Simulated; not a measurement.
Independent-particle absorption of KVF3 (Pm-3m, a = 4.182 Å, b = 4.182 Å, c = 4.182 Å, α = 90.00°, β = 90.00°, γ = 90.00°), no local fields or excitons, 0.1 eV broadening. Method: DFT PBE, scalar-relativistic, plane waves, PAW.

Cutoff 420 eV; k points 8×8×8 on the computed 5-atom cell (Γ-centred); Gaussian smearing, width 0.02 eV; collinear spin from starting moments 0 2.46 0 0 0 μB. The spectrum is summed on a 12×12×12 mesh.

```
K V F
1.0
     4.18164    0.00000    0.00000
     0.00000    4.18164    0.00000
     0.00000    0.00000    4.18164
K V F
1 1 3
Direct
  0.00000 0.00000 0.00000
  0.50000 0.50000 0.50000
  0.50000 0.50000 0.00000
  0.00000 0.50000 0.50000
  0.50000 0.00000 0.50000
```

```csv
photon energy (eV),"ε2,zz"
0.0,0.00
0.4,0.00
0.8,0.00
1.2,0.00
1.6,0.05
2.0,0.06
2.4,0.03
2.8,0.02
3.2,0.01
3.6,0.02
4.0,0.04
4.4,0.26
4.8,0.26
5.2,0.25
5.6,0.27
6.0,0.13
6.4,0.21
6.8,0.47
7.2,0.85
7.6,0.97
8.0,1.00
8.4,2.07
8.8,4.13
9.2,2.01
9.6,1.46
10.0,2.43
10.4,1.89
10.8,2.02
11.2,2.68
11.6,1.89
12.0,1.12
12.4,1.00
12.8,1.12
13.2,0.88
13.6,0.57
14.0,0.45
```

The strongest peak lies near 8.6 eV. ε∞ (xx, yy, zz) = 2.5, 2.5, 2.5.

Symmetry holds off the tilts and polar distortions that many cubic perovskites undergo.

The run behind this (5 atoms in its input) took 8.1 min of wall time on one thread (processor not recorded). Command: `dft run input.yaml --threads 1 --pin off --max-ram 2560MiB --backend cpu --events-out ev --progress --plain --runs-dir out`. The program was a development build.
